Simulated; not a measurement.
## MgCu₂: a fit and a missing row

MgCu₂, Fd-3m, a = 6.958 Å. The structure is a COD entry; whether it is the stable form wasn't checked. The program: r2SCAN, PAW, 500 eV, Γ-centred 10×10×10 mesh on 6 atoms, Gaussian smearing 0.10 eV; no spin polarisation. Symmetry fixes shape and atoms, so the cell is only scaled; pressure is positive in compression.

| V (Å³/atom) | P (GPa) |
| --- | --- |
| 13.195 | 7.44 |
| 13.616 | 3.42 |
| 14.037 | 0.03 |
| 14.459 | -2.84 |
| 14.880 | ? |

Q: Take V0 = 14.037 Å³/atom, count pressures from its P0 = 0.03 GPa, fit the third-order Birch–Murnaghan form to the other rows, and predict the missing pressure.

A: With the Eulerian strain f = ½[(V0/V)^(2/3) − 1] and y = (P − P0)/[3f(1 + 2f)^(5/2)], the form is the line y = B0 + 1.5 B0 (B0′ − 4) f. Rows (f, y): 0.02105, 105.8; 0.01025, 104.8; -0.00978, 102.8. Means f = 0.007173, y = 104.47; Σ(Δf)² = 0.0004894, ΣΔfΔy = 0.04778; the slope is their ratio. y = 103.8 + 97.63 f GPa, so B0 = 103.8 GPa and B0′ = 4 + 2 × (97.63)/(3 × 103.8) = 4.63. At V = 14.880, f = -0.01907, y = 101.94 and P = -5.26 GPa. The run gave -5.26 GPa, the same to the digits shown. The form still works here, 33 % of the fitted range beyond its end.

Cost: 5 runs of about 4.2 core-minutes in all, on Arm Neoverse V2 (shared hosts).